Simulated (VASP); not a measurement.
CdO, 4 atoms in the cell. The structure is hexagonal, space group P6_3mc (No. 186). Conventional cell: a = 3.644 Å, b = 3.644 Å, c = 5.728 Å, α = 90.00°, β = 90.00°, γ = 120.00°. Cd (site symmetry 3m) is surrounded by 4 O at 2.20 to 2.22 Å. Around O (site symmetry 3m) lie 4 Cd at 2.20 to 2.22 Å. Measurements of this composition are mostly on another form, of space group No. 225.

* Program: VASP 6.6.1
* Task: band structure
* Functional: RPBE
* Potentials or basis: VASP PAW PBE potentials, release 64 (Cd, O)
* Cutoff: 520 eV
* k mesh: 8 × 8 × 5
* Occupations: fermi-dirac, width 0.05 eV
* Spin: no spin polarisation
* Further INCAR settings: ALGO = Normal; EDIFF = 1e-06; NBANDS = 26

Potentials or basis: VASP PAW PBE potentials, release 64 (Cd, O).

Launch:

```sh
$ cat potpaw_PBE.64/Cd/POTCAR potpaw_PBE.64/O/POTCAR > POTCAR
$ cp INCAR.step1 INCAR
$ cp KPOINTS.step1 KPOINTS
$ mpirun -np 1 vasp_std > vasp.out
$ cp INCAR.step2 INCAR
$ cp KPOINTS.step2 KPOINTS
$ mpirun -np 1 vasp_std > vasp.out
```

Hardware: 1 thread of Intel(R) Xeon(R) Platinum 8488C (Sapphire Rapids), on a shared host.

Q: Estimate the wall time of this run.

A: Wall time 2.4 min on 1 thread of Intel(R) Xeon(R) Platinum 8488C (Sapphire Rapids) (shared host), peak memory 0.36 GiB. Counts: scf iterations 7, k points 180.
